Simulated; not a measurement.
Input and command of a calculation (plane waves; scalar-relativistic PAW potentials unless the input names others):

```yaml
crystal:
  lattice:
    - [5.2031606002, 0.0, 0.0]
    - [-2.6015803001, 4.5060692598, 0.0]
    - [0.0, 0.0, 2.9097083029]
  atoms:
    - { symbol: Ta, position: [0.0, 0.0, 0.0] }
    - { symbol: Ta, position: [0.3333333333, 0.6666666667, 0.5] }
    - { symbol: Ta, position: [0.6666666667, 0.3333333333, 0.5] }
    - { symbol: "N", position: [0.5, 0.0, 0.0] }
    - { symbol: "N", position: [0.5, 0.5, 0.0] }
    - { symbol: "N", position: [0.0, 0.5, 0.0] }
basis:
  ecutwfc: 420
kpoints:
  mp_grid: { grid: [12, 12, 12] }
hamiltonian:
  xc: pbe
scf:
  occupations: { method: gaussian, width: 0.1 }
  max_iter: 2
output:
  forces: true
  eigenvalues: true
  stress: true
```

```bash
dft run input.yaml --threads 1 --pin off --max-ram 2560MiB --backend cpu --events-out ev --progress --plain --runs-dir out
```

Abridged log:
```
Basis set: ecut = 420 eV, 1287 PW (Γ), exchange–correlation on 72×72×40 points (8 copies of the dense FFT grid, shifted against one another)
Bands: 33, of which v1, the nominal top of the filled ones, is band 27 counted from 1 (26 counted from 0)
Symmetry: 24 space group operations
k-points: 133 of 1728
SCF iter   1: F=—  HF=-30953.058434 eV  |F-HF|=—  |Δ(HF+E_count)|=         —  Δρ=9.43e-3  dr2=9.60e-2  ethr=1.77e-3  ⟨swp⟩=4.7  Hψ=39640  notcnv=0
SCF iter   2: F=—  HF=-30953.043859 eV  |F-HF|=—  |Δ(HF+E_count)|=   1.46e-2  Δρ=4.08e-3  dr2=1.56e-2  ethr=1.78e-4  ⟨swp⟩=4.8  Hψ=26923  notcnv=0
```

Task: What should be changed?

Result: The fault is too few SCF iterations (scf.max_iter: not typed → 2, the first being the value of the sound run). Setting it back cures it. The log, from which this was withheld above, says: «Error: did not converge after 2 iterations: dr2 = 1.56e-2 (threshold 1.00e-7), under the density mixer `msr1`, which `scf.mixing.algorithm: auto` chose by the deck's other keys (type `scf.mixing.algorithm: msr1` to keep it); raise `scf.max_iter`, which need not help a stalled SCF, or adjust the mixing (`scf.mixing`) or, under a smearing, its width (`scf.occupations.width` …» The run stopped without converging. A reference run on usual settings, whose relaxation ended at this geometry, converged, and the end of its own relaxation has pressure 8.04 GPa, largest force 0.000 eV/Å, no gap on the mesh (its cell was held, or driven to that pressure on purpose).

It took 12 s on 1 thread of Arm Neoverse V1, with other jobs on the host, peak memory 0.44 GiB.